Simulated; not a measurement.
# Run, Pa

input.yaml

```yaml
crystal:
  lattice:
    - [-1.991105, 1.991105, 1.642599]
    - [1.991105, -1.991105, 1.642599]
    - [1.991105, 1.991105, -1.642599]
  atoms:
    - { symbol: Pa, position: [0.0, 0.0, 0.0] }
  symmetry: { tolerance: 0.0003 }
kpoints:
  mp_grid: { grid: [13, 13, 13], shift: [0, 0, 0] }
  band_path:
    path:
      - [0.0, 0.0, 0.0]
      - [0.0, 0.0, 0.5]
      - [-0.5, 0.5, 0.5]
      - [0.0, 0.0, 0.0]
      - [0.42014328, 0.42014328, -0.42014328]
      - [-0.42014328, 0.57985672, 0.42014328]
      - [-0.5, 0.5, 0.5]
      - [0.0, 0.0, 0.5]
      - [0.25, 0.25, 0.25]
      - [0.0, 0.5, 0.0]
      - [0.0, 0.0, 0.0]
    npoints: 6
magnetization:
  spin_polarized: false
scf:
  occupations: { method: fermi_dirac }
  lower_state_search: "off"
  max_iter: 200
hamiltonian:
  pseudopotentials: { kind: paw }
  xc: pbe
basis:
  ecutwfc: 420
  fft_grid_basis: typed
output:
  forces: true
  stress: true
  eigenvalues: true
  bader: true
  populations: true
  elf: true
  write_potential: true
  volumetric_format: npy
  dos:
    e_range: [-12, 8]
    de: 0.05
    projected: { site_lists: { Pa: [Pa] } }
checkpoint:
  read: saved_state
```

The saved state is an earlier solution for the same cell, perhaps on another mesh. 

Output (shortened):

```
band count auto-derived: 16 (N_el = 13.0; filled up to band 7; 11 by the electrons, moments and atoms)
Pseudopotentials: kind: paw
Pseudopotential: Pa, paw, valence charge 13, recommended cutoff 420 eV (normal), Pa.paw
Functional definition: PBE
  exchange = pbe_x(kappa = kappa, mu = beta*pi^2/3)
  correlation = pbe_c(beta = beta)
Crystal: 1 atoms, lattice volume = 26.048 Å³
Basis set: ecut = 420 eV, 529 PW (Γ), exchange–correlation on 48×48×48 points (8 copies of the dense FFT grid, shifted against one another)
Bands: 16, of which v1, the nominal top of the filled ones, is band 7 counted from 1 (6 counted from 0)
Symmetry: 16 space group operations
Space group: I4/mmm (ITA 139), of the structure as read, at distance tolerance 8.9e-4 Å
k-points: 196 of 2197
Initial density: read from a saved state, or passed on in memory by an earlier SCF of this step, an earlier step, the calling program or the single point that the run made first
Functional: x = pbe(κ = 0.804, μ = 0.2195), c = pbe(β = 0.0667)
Free energy (F): -13647.8294 eV
Harris-Foulkes:  -13647.8294 eV  (|F-HF|=3.64e-12)
Internal energy: -13647.7452 eV  (E = F + TS)
E sigma→0 (E₀):  -13647.7873 eV
Entropy (-TS):   -0.0842 eV (-84.155 meV/atom)
Fermi energy:    19.1568 eV
--- Stress (GPa, compression-positive) ---
       -3.3188       0.0000       0.0000
        0.0000      -3.3188       0.0000
        0.0000       0.0000      -5.9316
  P = ⅓ Tr σ = -4.1897 GPa (-41.897 kbar)
--- Löwdin populations: 1 site ---
  site symbol       q [e]
     0     Pa     12.9803
  spilling = 0.0015 (of n_electrons = 13.0000)
```

Origin: a database entry at a rescaled volume. Caveats: many states at the Fermi level without spin polarisation, so a magnetic state may lie lower.

The run behind this needed 6.6 s (wall time) on one thread (processor not recorded). The program was a development build.
